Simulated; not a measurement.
# Zr3O: a stacking-fault curve

The task, for Zr3O: slide the crystal rigidly across a (0 0 1) plane.

The COD entry's cell or inner coordinates are ideal or old and differ from later refinements, so a difference from it is no clean test against experiment.

Computed with an electronic-structure code (DFT PBEsol, scalar-relativistic, plane waves, PAW, unless a step's input says otherwise).

2 further runs of the same task are left out: 2 set aside as unsound or not needed. Runs told in other sessions of the task aren't counted.

## (1) The structure to begin with

It takes space group P6_322 (No. 182, hexagonal). The conventional cell has a = 5.583 Å, b = 5.583 Å, c = 5.156 Å, α = 90.00°, β = 90.00°, γ = 120.00°. Around Zr (site symmetry 2) lie 2 O at 2.25 Å. Around O (site symmetry 32) lie 6 Zr at 2.25 Å.

As a file:

```
CELL_PARAMETERS angstrom
-2.79170 -4.83536 0.00000
2.79170 -4.83536 0.00000
0.00000 0.00000 10.31187
ATOMIC_POSITIONS crystal
Zr 0.66061 0.33939 0.50000
Zr 0.66061 0.33939 0.00000
Zr 0.66061 0.00000 0.25000
Zr 0.66061 0.00000 0.75000
Zr 0.00000 0.66061 0.50000
Zr 0.00000 0.66061 0.00000
Zr 0.33939 0.66061 0.25000
Zr 0.33939 0.66061 0.75000
Zr 0.33939 0.00000 0.50000
Zr 0.33939 0.00000 0.00000
Zr 0.00000 0.33939 0.25000
Zr 0.00000 0.33939 0.75000
O 0.66667 0.66667 0.12500
O 0.66667 0.66667 0.62500
O 0.33333 0.33333 0.37500
O 0.33333 0.33333 0.87500
```

It is built from the cell relaxed beforehand with the same method (17.40 Å³/atom).

## (2) Zero of the scan

The input, input.yaml:

```yaml
crystal:
  lattice:
    - [-2.7916960334, -4.8353593691, 0.0]
    - [2.7916960334, -4.8353593691, 0.0]
    - [0.0, 0.0, 10.3118661577]
  atoms:
    - { symbol: Zr, position: [0.660608707, 0.339391293, 0.5] }
    - { symbol: Zr, position: [0.660608707, 0.339391293, 0.0] }
    - { symbol: Zr, position: [0.660608707, 1.0, 0.25] }
    - { symbol: Zr, position: [0.660608707, 1.0, 0.75] }
    - { symbol: Zr, position: [1.0, 0.660608707, 0.5] }
    - { symbol: Zr, position: [1.0, 0.660608707, 0.0] }
    - { symbol: Zr, position: [0.339391293, 0.660608707, 0.25] }
    - { symbol: Zr, position: [0.339391293, 0.660608707, 0.75] }
    - { symbol: Zr, position: [0.339391293, 0.0, 0.5] }
    - { symbol: Zr, position: [0.339391293, 0.0, 0.0] }
    - { symbol: Zr, position: [0.0, 0.339391293, 0.25] }
    - { symbol: Zr, position: [0.0, 0.339391293, 0.75] }
    - { symbol: O, position: [0.6666666667, 0.6666666667, 0.125] }
    - { symbol: O, position: [0.6666666667, 0.6666666667, 0.625] }
    - { symbol: O, position: [0.3333333333, 0.3333333333, 0.375] }
    - { symbol: O, position: [0.3333333333, 0.3333333333, 0.875] }
basis:
  ecutwfc: 420
kpoints:
  mp_grid: { grid: [8, 8, 4] }
hamiltonian:
  xc: pbesol
scf:
  occupations: { method: gaussian, width: 0.15 }
output:
  forces: true
  stress: true
  eigenvalues: true
```

The run is started by

```
$ dft run input.yaml --threads 2 --pin off --max-ram 5120MiB --backend cpu --events-out ev --progress --plain --runs-dir out
```

What it wrote (excerpt; [...] marks lines left out):

```text
Warning: RAYON_NUM_THREADS=2 ignored (pool sized by the plan → 2); use --threads N
[...]
Pseudopotentials: kind: paw
Pseudopotential: Zr, paw, valence charge 12, recommended cutoff 420 eV (normal), Zr.paw
Pseudopotential: O, paw, valence charge 6, recommended cutoff 420 eV (normal), O.paw
Functional definition: PBEsol
[...]
Crystal: 16 atoms, lattice volume = 278.397 Å³
Basis set: ecut = 420 eV, 5483 PW (Γ), exchange–correlation on 80×80×144 points (8 copies of the dense FFT grid, shifted against one another)
Bands: 101, of which v1, the nominal top of the filled ones, is band 84 counted from 1 (83 counted from 0)
Symmetry: 24 space group operations
Space group: P6322 (ITA 182), of the structure as read, at distance tolerance 6.5e-5 Å
k-points: 30 of 256 (time reversal used)
[...]
SCF iter   1: F=—  HF=-51800.420100 eV  |F-HF|=—  |Δ(HF+E_count)|=         —  Δρ=6.88e-3  dr2=1.20e-1  ethr=1.77e-3  ⟨swp⟩=5.7  Hψ=11674  notcnv=0
[...]
SCF iter   7: F=-51800.391005 eV  HF=-51800.391005 eV  |F-HF|=7.65e-9  |Δ(HF+E_count)|=   2.43e-7  Δρ=3.76e-6  dr2=3.66e-8  ethr=5.95e-11  ⟨swp⟩=9.0  Hψ=12458  notcnv=0
[...]
SCF converged after 7 iterations
Free energy (F): -51800.391005 eV
[...]
E sigma→0 (E₀):  -51800.326978 eV
Entropy (-TS):   -0.128052 eV (-8.003 meV/atom)
Fermi energy:    15.110374 eV
[...]
--- Forces (eV/Å), atoms counted from 1 ---
  atom   1  Zr     0.02369904     0.00000000     0.00000000
  atom   2  Zr     0.02369904    -0.00000000    -0.00000000
  atom   3  Zr     0.01184952     0.02052397     0.00000000
  atom   4  Zr     0.01184952     0.02052397     0.00000000
  atom   5  Zr    -0.01184952     0.02052397     0.00000000
  atom   6  Zr    -0.01184952     0.02052397    -0.00000000
  atom   7  Zr    -0.02369904     0.00000000     0.00000000
  atom   8  Zr    -0.02369904    -0.00000000     0.00000000
[...]
--- Stress (GPa, compression-positive) ---
       -0.001280      -0.000000       0.000000
       -0.000000      -0.001280       0.000000
        0.000000      -0.000000       0.078123
  P = ⅓ Tr σ = 0.0252 GPa (0.252 kbar)
--- Band table (eV; the first three rows and the last of 30) ---
[...]
```

Wall time 34 s (2 threads of Intel Xeon Platinum 8259CL at 2.50GHz (Skylake/Cascade Lake), shared host); peak memory 1 GiB.

The cell is repeated 2 times, 16 atoms in all. The reference gives a free energy of -51800.3910 eV, pressure 0.03 GPa, largest force 0.024 eV/Å and gap on the mesh none (metal).

## (3) The scan: a stacking-fault curve

The cut lies on the cell's a–b face, a (0 0 1) plane of area 27.00 Å², between layers 1.29 Å apart (Zr below, O above); the cell is 10.3 Å thick. Vector c is tilted by f times 1·a + 0·b (length 5.583 Å) with the atoms' Cartesian places fixed: one unrelaxed fault per cell.

## (4) At f = 0.200

The input, input.yaml:

```yaml
crystal:
  lattice:
    - [-2.7916960334, -4.8353593691, 0.0]
    - [2.7916960334, -4.8353593691, 0.0]
    - [-0.5583392067, -0.9670718738, 10.3118661577]
  atoms:
    - { symbol: Zr, position: [0.573108707, 0.339391293, 0.4375] }
    - { symbol: Zr, position: [0.473108707, 0.339391293, 0.9375] }
    - { symbol: Zr, position: [0.623108707, 1.0, 0.1875] }
    - { symbol: Zr, position: [0.523108707, 1.0, 0.6875] }
    - { symbol: Zr, position: [0.9125, 0.660608707, 0.4375] }
    - { symbol: Zr, position: [0.8125, 0.660608707, 0.9375] }
    - { symbol: Zr, position: [0.301891293, 0.660608707, 0.1875] }
    - { symbol: Zr, position: [0.201891293, 0.660608707, 0.6875] }
    - { symbol: Zr, position: [0.251891293, 0.0, 0.4375] }
    - { symbol: Zr, position: [0.151891293, 0.0, 0.9375] }
    - { symbol: Zr, position: [-0.0375, 0.339391293, 0.1875] }
    - { symbol: Zr, position: [-0.1375, 0.339391293, 0.6875] }
    - { symbol: O, position: [0.6541666667, 0.6666666667, 0.0625] }
    - { symbol: O, position: [0.5541666667, 0.6666666667, 0.5625] }
    - { symbol: O, position: [0.2708333333, 0.3333333333, 0.3125] }
    - { symbol: O, position: [0.1708333333, 0.3333333333, 0.8125] }
basis:
  ecutwfc: 420
kpoints:
  mp_grid: { grid: [8, 8, 4] }
hamiltonian:
  xc: pbesol
scf:
  occupations: { method: gaussian, width: 0.15 }
output:
  forces: true
  stress: true
  eigenvalues: true
```

The run is started by

```
$ dft run input.yaml --threads 2 --pin off --max-ram 5120MiB --backend cpu --events-out ev --progress --plain --runs-dir out
```

What it wrote (excerpt; [...] marks lines left out):

```text
Warning: RAYON_NUM_THREADS=2 ignored (pool sized by the plan → 2); use --threads N
[...]
Pseudopotentials: kind: paw
Pseudopotential: Zr, paw, valence charge 12, recommended cutoff 420 eV (normal), Zr.paw
Pseudopotential: O, paw, valence charge 6, recommended cutoff 420 eV (normal), O.paw
Functional definition: PBEsol
[...]
Crystal: 16 atoms, lattice volume = 278.397 Å³
Basis set: ecut = 420 eV, 5461 PW (Γ), exchange–correlation on 80×80×144 points (8 copies of the dense FFT grid, shifted against one another)
Bands: 101, of which v1, the nominal top of the filled ones, is band 84 counted from 1 (83 counted from 0)
Symmetry: 1 space group operations
Space group: P1 (ITA 1), of the structure as read, at distance tolerance 6.5e-5 Å
k-points: 132 of 256 (time reversal used)
[...]
SCF converged after 9 iterations
Free energy (F): -51793.333364 eV
[...]
E sigma→0 (E₀):  -51793.261007 eV
Entropy (-TS):   -0.144714 eV (-9.045 meV/atom)
Fermi energy:    15.128117 eV
[...]
--- Forces (eV/Å), atoms counted from 1 ---
  atom   1  Zr     0.20239697     0.11948890    -0.05041476
  atom   2  Zr    -0.47003606     0.32977922    -0.38276991
  atom   3  Zr     0.60251216    -0.35189469     0.38752277
  atom   4  Zr     0.31773662     0.04825113    -0.08962684
  atom   5  Zr    -0.03572656     0.12230668    -0.02495305
  atom   6  Zr    -7.35030149   -12.59464822   -25.67844508
  atom   7  Zr     0.07941168     0.60042664     0.71895256
  atom   8  Zr    -0.13010024    -0.06253067     0.04796254
[...]
--- Stress (GPa, compression-positive) ---
        4.392668       2.084576       6.314594
        2.084576       5.333521      10.046296
        6.314594      10.046295      21.371979
  P = ⅓ Tr σ = 10.3661 GPa (103.661 kbar)
--- Band table (eV; the first three rows and the last of 132) ---
[...]
```

It took 2.8 min on 2 threads of Intel Xeon Platinum 8259CL at 2.50GHz (Skylake/Cascade Lake), shared host; peak memory 2.5 GiB.

## (5) f = 0.400

The input, input.yaml:

```yaml
crystal:
  lattice:
    - [-2.7916960334, -4.8353593691, 0.0]
    - [2.7916960334, -4.8353593691, 0.0]
    - [-1.1166784134, -1.9341437476, 10.3118661577]
  atoms:
    - { symbol: Zr, position: [0.485608707, 0.339391293, 0.4375] }
    - { symbol: Zr, position: [0.285608707, 0.339391293, 0.9375] }
    - { symbol: Zr, position: [0.585608707, 1.0, 0.1875] }
    - { symbol: Zr, position: [0.385608707, 1.0, 0.6875] }
    - { symbol: Zr, position: [0.825, 0.660608707, 0.4375] }
    - { symbol: Zr, position: [0.625, 0.660608707, 0.9375] }
    - { symbol: Zr, position: [0.264391293, 0.660608707, 0.1875] }
    - { symbol: Zr, position: [0.064391293, 0.660608707, 0.6875] }
    - { symbol: Zr, position: [0.164391293, 0.0, 0.4375] }
    - { symbol: Zr, position: [-0.035608707, 0.0, 0.9375] }
    - { symbol: Zr, position: [-0.075, 0.339391293, 0.1875] }
    - { symbol: Zr, position: [-0.275, 0.339391293, 0.6875] }
    - { symbol: O, position: [0.6416666667, 0.6666666667, 0.0625] }
    - { symbol: O, position: [0.4416666667, 0.6666666667, 0.5625] }
    - { symbol: O, position: [0.2083333333, 0.3333333333, 0.3125] }
    - { symbol: O, position: [0.0083333333, 0.3333333333, 0.8125] }
basis:
  ecutwfc: 420
kpoints:
  mp_grid: { grid: [8, 8, 4] }
hamiltonian:
  xc: pbesol
scf:
  occupations: { method: gaussian, width: 0.15 }
output:
  forces: true
  stress: true
  eigenvalues: true
```

The run is started by

```
$ dft run input.yaml --threads 2 --pin off --max-ram 5120MiB --backend cpu --events-out ev --progress --plain --runs-dir out
```

What it wrote (excerpt; [...] marks lines left out):

```text
Warning: RAYON_NUM_THREADS=2 ignored (pool sized by the plan → 2); use --threads N
[...]
Pseudopotentials: kind: paw
Pseudopotential: Zr, paw, valence charge 12, recommended cutoff 420 eV (normal), Zr.paw
Pseudopotential: O, paw, valence charge 6, recommended cutoff 420 eV (normal), O.paw
Functional definition: PBEsol
[...]
Crystal: 16 atoms, lattice volume = 278.397 Å³
Basis set: ecut = 420 eV, 5445 PW (Γ), exchange–correlation on 80×80×144 points (8 copies of the dense FFT grid, shifted against one another)
Bands: 101, of which v1, the nominal top of the filled ones, is band 84 counted from 1 (83 counted from 0)
Symmetry: 1 space group operations
Space group: P1 (ITA 1), of the structure as read, at distance tolerance 6.5e-5 Å
k-points: 132 of 256 (time reversal used)
[...]
SCF converged after 10 iterations
Free energy (F): -51788.202598 eV
[...]
E sigma→0 (E₀):  -51788.126734 eV
Entropy (-TS):   -0.151728 eV (-9.483 meV/atom)
Fermi energy:    15.149257 eV
[...]
--- Forces (eV/Å), atoms counted from 1 ---
  atom   1  Zr     0.17265027    -0.02483655    -0.07962074
  atom   2  Zr    -0.41883537    -0.31815324    -0.52289448
  atom   3  Zr     0.32602525    -0.23941568     0.22495978
  atom   4  Zr     0.41798599     0.11093424    -0.21263091
  atom   5  Zr    -0.11643430     0.19795144    -0.09496268
  atom   6  Zr     6.37711583    12.56324658   -49.80162445
  atom   7  Zr     0.53511909     0.88127438     0.73066009
  atom   8  Zr    -0.29749952    -0.22661983     0.05154524
[...]
--- Stress (GPa, compression-positive) ---
        2.752113       1.542104      -3.847157
        1.542104       5.063442      -8.831142
       -3.847157      -8.831142      39.876771
  P = ⅓ Tr σ = 15.8974 GPa (158.974 kbar)
--- Band table (eV; the first three rows and the last of 132) ---
[...]
```

Wall time 3.1 min (2 threads of Intel Xeon Platinum 8259CL at 2.50GHz (Skylake/Cascade Lake), shared host); peak memory 2.5 GiB.

## (6) Point f = 0.600

The input, input.yaml:

```yaml
crystal:
  lattice:
    - [-2.7916960334, -4.8353593691, 0.0]
    - [2.7916960334, -4.8353593691, 0.0]
    - [-1.67501762, -2.9012156215, 10.3118661577]
  atoms:
    - { symbol: Zr, position: [0.398108707, 0.339391293, 0.4375] }
    - { symbol: Zr, position: [0.098108707, 0.339391293, 0.9375] }
    - { symbol: Zr, position: [0.548108707, 1.0, 0.1875] }
    - { symbol: Zr, position: [0.248108707, 1.0, 0.6875] }
    - { symbol: Zr, position: [0.7375, 0.660608707, 0.4375] }
    - { symbol: Zr, position: [0.4375, 0.660608707, 0.9375] }
    - { symbol: Zr, position: [0.226891293, 0.660608707, 0.1875] }
    - { symbol: Zr, position: [-0.073108707, 0.660608707, 0.6875] }
    - { symbol: Zr, position: [0.076891293, 0.0, 0.4375] }
    - { symbol: Zr, position: [-0.223108707, 0.0, 0.9375] }
    - { symbol: Zr, position: [-0.1125, 0.339391293, 0.1875] }
    - { symbol: Zr, position: [-0.4125, 0.339391293, 0.6875] }
    - { symbol: O, position: [0.6291666667, 0.6666666667, 0.0625] }
    - { symbol: O, position: [0.3291666667, 0.6666666667, 0.5625] }
    - { symbol: O, position: [0.1458333333, 0.3333333333, 0.3125] }
    - { symbol: O, position: [-0.1541666667, 0.3333333333, 0.8125] }
basis:
  ecutwfc: 420
kpoints:
  mp_grid: { grid: [8, 8, 4] }
hamiltonian:
  xc: pbesol
scf:
  occupations: { method: gaussian, width: 0.15 }
output:
  forces: true
  stress: true
  eigenvalues: true
```

The run is started by

```
$ dft run input.yaml --threads 2 --pin off --max-ram 5120MiB --backend cpu --events-out ev --progress --plain --runs-dir out
```

What it wrote (excerpt; [...] marks lines left out):

```text
Warning: RAYON_NUM_THREADS=2 ignored (pool sized by the plan → 2); use --threads N
[...]
Pseudopotentials: kind: paw
Pseudopotential: Zr, paw, valence charge 12, recommended cutoff 420 eV (normal), Zr.paw
Pseudopotential: O, paw, valence charge 6, recommended cutoff 420 eV (normal), O.paw
Functional definition: PBEsol
[...]
Crystal: 16 atoms, lattice volume = 278.397 Å³
Basis set: ecut = 420 eV, 5445 PW (Γ), exchange–correlation on 80×80×150 points (8 copies of the dense FFT grid, shifted against one another)
Bands: 101, of which v1, the nominal top of the filled ones, is band 84 counted from 1 (83 counted from 0)
Symmetry: 1 space group operations
Space group: P1 (ITA 1), of the structure as read, at distance tolerance 6.5e-5 Å
k-points: 132 of 256 (time reversal used)
[...]
SCF converged after 9 iterations
Free energy (F): -51797.188193 eV
[...]
E sigma→0 (E₀):  -51797.123934 eV
Entropy (-TS):   -0.128518 eV (-8.032 meV/atom)
Fermi energy:    15.134236 eV
[...]
--- Forces (eV/Å), atoms counted from 1 ---
  atom   1  Zr     0.13951060    -0.01253262    -0.19680356
  atom   2  Zr    -0.32853530    -0.14079329    -1.48342478
  atom   3  Zr     0.15281426     0.44290606     1.66809056
  atom   4  Zr     0.08199332     0.05845010     0.29468879
  atom   5  Zr    -0.10410498     0.17186062    -0.14363971
  atom   6  Zr     0.77931488     1.02222592    -3.40521050
  atom   7  Zr     0.31458388     0.48898525     2.23004558
  atom   8  Zr    -0.07067067     0.02068680    -0.08064893
[...]
--- Stress (GPa, compression-positive) ---
       -0.839453       0.436102       0.068372
        0.436102      -0.021468       0.300234
        0.068372       0.300234       5.807637
  P = ⅓ Tr σ = 1.6489 GPa (16.489 kbar)
--- Band table (eV; the first three rows and the last of 132) ---
[...]
```

Run time: 2.7 min. Hardware: 2 threads of Intel Xeon Platinum 8259CL at 2.50GHz (Skylake/Cascade Lake), shared host; peak memory 2.4 GiB.

## (7) All points together

All points in order; energies are free energies above the reference cell:

```tsv
f	γ (mJ/m²)	shear traction (GPa)
0.000	0	0.0
0.200	4188	85.5
0.400	7233	-78.9
0.600	1901	-6.4
```

## (8) Results

```
                      quantity                    value
  highest fault energy sampled  7233 mJ/m² at f = 0.400
largest shear traction sampled                 85.5 GPa
```

The highest point computed is 7233 mJ/m², at f = 0.400; the true top can lie between points. The values are for rigid blocks: relaxation normal to the plane would bring them down. Where forces pass 15 eV/Å atoms stand far too close, the PAW spheres overlap strongly and those numbers are rough.
